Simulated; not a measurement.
**Calculated ⁷⁹Br NMR of the central transition for BaH₄Br₂O₂**

Cell: a Materials Project structure (computed, not necessarily an observed phase), atoms as given.

Space group C2/c (No. 15); a = 10.5792, b = 7.2684, c = 8.4920 Å, β = 113.62°.

| site | Wyckoff | site symmetry | x | y | z |
| --- | --- | --- | --- | --- | --- |
| Ba | 4e | 2 | 0.5000 | 0.6009 | 0.2500 |
| H3 | 8f | 1 | 0.4101 | 0.1841 | 0.0453 |
| H7 | 8f | 1 | 0.5714 | 0.1860 | 0.1280 |
| Br | 8f | 1 | 0.2840 | 0.9729 | 0.1511 |
| O | 8f | 1 | 0.4907 | 0.2608 | 0.0573 |

One atom of each set is listed; the run and its k-mesh use a cell of 18 atoms with edges of 6.42, 6.42, 8.49 Å.

Level of theory: DFT, r2SCAN, plane waves and PAW, scalar-relativistic, 500 eV cutoff, Γ-centred 4×4×3 k-points, Fermi–Dirac smearing 0.02 eV.

⁷⁹Br has I = 3/2 and Q = 308.7 mb (Pyykkö 2018); at 7.05 T its Larmor frequency is ν₀ = 75.5 MHz. Only the quadrupole interaction is simulated: positions count from each site's isotropic chemical shift, and shift anisotropy, dipolar and J coupling are left out.

Simulated pattern of one Br site (static powder, Gaussian broadening 5 kHz):

(offset (kHz), height): (-101.0, 0), (-97.0, 1), (-92.9, 12), (-88.9, 32), (-84.9, 37), (-80.9, 38), (-76.9, 39), (-72.9, 41), (-68.8, 42), (-64.8, 44), (-60.8, 45), (-56.8, 47), (-52.8, 50), (-48.8, 52), (-44.7, 55), (-40.7, 59), (-36.7, 64), (-32.7, 71), (-28.7, 84), (-24.7, 98), (-20.6, 86), (-16.6, 76), (-12.6, 72), (-8.6, 69), (-4.6, 69), (-0.6, 69), (3.5, 67), (7.5, 61), (11.5, 67), (15.5, 85), (19.5, 100), (23.5, 63), (27.6, 44), (31.6, 40), (35.6, 37), (39.6, 34), (43.6, 29), (47.6, 11), (51.7, 1), (55.7, 0)

(1) Which |C_Q| and η does the pattern imply?

Answers

(1) The pattern spans 139 kHz before broadening and its centre of gravity is at -19.4 kHz, which fixes P_Q; the places of the horns and steps fix η. That gives P_Q = 7.66 MHz, |C_Q| = 7.27 MHz and η = 0.58. The sign of C_Q can't be read from the pattern.

The largest force is 0.6 eV/Å, so the atoms aren't at the calculated equilibrium and relaxing them would move these values.

Cost: the run behind this (18 atoms in its input) took 60 s on one thread of Arm Neoverse V1. Launch command: `dft run input.yaml --threads 1 --pin off --max-ram 2560MiB --backend cpu --events-out ev --progress --plain --runs-dir out`. The host was shared, so the time is rough. The program was a development build.
